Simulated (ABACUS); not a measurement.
Set up this calculation in ABACUS 3.10.1, as the native input.

- Task: single point
- Functional: PBE
- Potentials or basis: PseudoDojo NC SR 0.4.1 PBE standard
- Cutoff: 1143 eV
- Density cutoff: 4572 eV
- Basis: plane waves
- k mesh: 7 × 7 × 6
- Occupations: fermi-dirac, width 0.05 eV
- Spin: no spin polarisation
- Radial cutoff of the potentials (pseudo_rcut): 10 bohr
- SCF threshold on the density: 1e-08
- Max SCF steps: 100
- Eigensolver: dav
- Mixing: broyden
- Mixing share: 0.7
- Symmetry key: 1

The system is TiPbO3.

```
Pb Ti O
1.0
     3.87955    0.00000    0.00000
     0.00000    3.87955    0.00000
     0.00000    0.00000    4.28589
Pb Ti O
1 1 3
Direct
  0.00000 0.00000 0.12359
  0.50000 0.50000 0.58251
  0.50000 0.50000 0.99578
  0.50000 0.00000 0.49416
  0.00000 0.50000 0.49416
```

The cell is a database's computed one.

The input as run:

INPUT

```
INPUT_PARAMETERS
suffix              TiPbO3
calculation         scf
basis_type          pw
pseudo_dir          ./
symmetry            1
dft_functional      pbe
ecutwfc             84
pseudo_rcut         10
nspin               1
nbands              27
ks_solver           dav
smearing_method     fd
smearing_sigma      0.00367493
scf_thr             1e-08
scf_nmax            100
mixing_type         broyden
mixing_beta         0.7
cal_force           1
cal_stress          1
out_chg             1
out_pot             2
out_elf             1
```

STRU

```
ATOMIC_SPECIES
Pb 207.2000 Pb.upf
Ti 47.8670 Ti.upf
O 15.9990 O.upf

LATTICE_CONSTANT
1.8897261246

LATTICE_VECTORS
3.8795519000 0.0000000000 0.0000000000
0.0000000000 3.8795519000 0.0000000000
0.0000000000 0.0000000000 4.2858876200

ATOMIC_POSITIONS
Direct

Pb
0.0
1
0.0000000000 0.0000000000 0.1235879500 1 1 1

Ti
0.0
1
0.5000000000 0.5000000000 0.5825144400 1 1 1

O
0.0
3
0.5000000000 0.5000000000 0.9957823200 1 1 1
0.5000000000 0.0000000000 0.4941576500 1 1 1
0.0000000000 0.5000000000 0.4941576500 1 1 1
```

KPT

```
K_POINTS
0
Gamma
7 7 6 0 0 0
```

Potentials or basis: PseudoDojo NC SR 0.4.1 PBE standard, plane waves.

Launch:

```sh
$ OMP_NUM_THREADS=1 mpirun -np 4 abacus > log
```

It gave:

| Quantity | Value |
| --- | --- |
| Pressure | 3.3 GPa |
| Largest force | 0.166 eV/Å |
| Band gap on the k mesh | 1.94 eV, indirect (least direct gap 2.43 eV) |

Caveat: there are fewer bands than atomic start orbitals, so a level may be missed at k points of high symmetry; spin-orbit coupling is left out, which as a rule narrows the gap of such compounds by several tenths of an eV; an odd mesh through Γ misses points on the zone boundary, where band edges often lie.

Wall time 30 s on 4 MPI ranks on Intel(R) Xeon(R) Platinum 8488C (Sapphire Rapids), with other jobs on the host, peak memory 0.4 GiB a rank.
